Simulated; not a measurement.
Competing spin states in Ni$_{3}$Sb$_{4}$O$_{6}$F$_{6}$

```yaml
crystal:
  lattice:
    - [-4.03890, 4.03890, 4.03890]
    - [4.03890, -4.03890, 4.03890]
    - [4.03890, 4.03890, -4.03890]
  atoms:
    - { symbol: Ni, position: [0.00000, 0.50000, 0.50000] }
    - { symbol: Ni, position: [0.50000, 0.00000, 0.50000] }
    - { symbol: Ni, position: [0.50000, 0.50000, 0.00000] }
    - { symbol: Sb, position: [0.32408, 0.00000, 0.00000] }
    - { symbol: Sb, position: [0.00000, 0.00000, 0.32408] }
    - { symbol: Sb, position: [0.00000, 0.32408, 0.00000] }
    - { symbol: Sb, position: [0.67592, 0.67592, 0.67592] }
    - { symbol: O, position: [0.00000, 0.74960, 0.74960] }
    - { symbol: O, position: [0.25040, 0.00000, 0.25040] }
    - { symbol: O, position: [0.00000, 0.25040, 0.25040] }
    - { symbol: O, position: [0.74960, 0.00000, 0.74960] }
    - { symbol: O, position: [0.25040, 0.25040, 0.00000] }
    - { symbol: O, position: [0.74960, 0.74960, 0.00000] }
    - { symbol: F, position: [0.25000, 0.75000, 0.50000] }
    - { symbol: F, position: [0.75000, 0.25000, 0.50000] }
    - { symbol: F, position: [0.50000, 0.25000, 0.75000] }
    - { symbol: F, position: [0.50000, 0.75000, 0.25000] }
    - { symbol: F, position: [0.75000, 0.50000, 0.25000] }
    - { symbol: F, position: [0.25000, 0.50000, 0.75000] }
```

Method: r2SCAN, PAW datasets, plane waves to 500 eV, 5×5×5 Γ-centred mesh, fermi-dirac occupations of width 0.050 eV. The atoms are fixed and numbered as listed; spin is collinear, without spin-orbit coupling.

Different starts of the self-consistent cycle ended in different solutions. Their moments in μB:

```tsv
state	Ni1	Ni2	Ni3	other atoms together	size of the net moment a cell
A	1.72	1.72	1.72	0.67	6.00
B	0.00	0.00	0.00	0.00	0.00
C	1.70	1.70	-1.67	0.22	2.00
```

Site moments are taken in small spheres that don't touch (radius about 0.4 of the atom's shortest bond), so those of the magnetic atoms read low, and they needn't add up to the net moment. State B was run without spin polarisation.

Task: Rank the states by energy at zero smearing.

Result: State C (antiparallel, not compensated) is lowest; A (parallel moments) lies 9.2 meV above it, B (without moments) lies 229 meV above it, all counted an atom of the cell.

Task: Which states have a gap on the mesh, and what pressure does each exert on this cell?

Result: A: gap 2.50 eV, 1.0 GPa; B: no gap, -1.1 GPa; C: gap 2.48 eV, 0.7 GPa (positive in compression).

Task: How much does the cell gain by forming moments?

Result: 229 meV an atom of the cell, or 1450 meV for each Ni atom, against state B, which has none. A run without spin would miss this and give wrong energies and forces. That state isn't the paramagnet, which keeps its moments, so this is no ordering energy.

The cell is that of a Crystallography Open Database entry, unchanged.

Caveats: only orders that fit this cell and collinear spins were tried, so the true order may need a larger cell or canted moments; atoms and cell are not relaxed, and each state would relax in its own way; semilocal functionals without U often misplace the states of 3d oxides, halides and chalcogenides; the k mesh is coarse, so differences of a few meV are uncertain where a state is a metal; one start a pattern, so a lower state of the same pattern may exist.
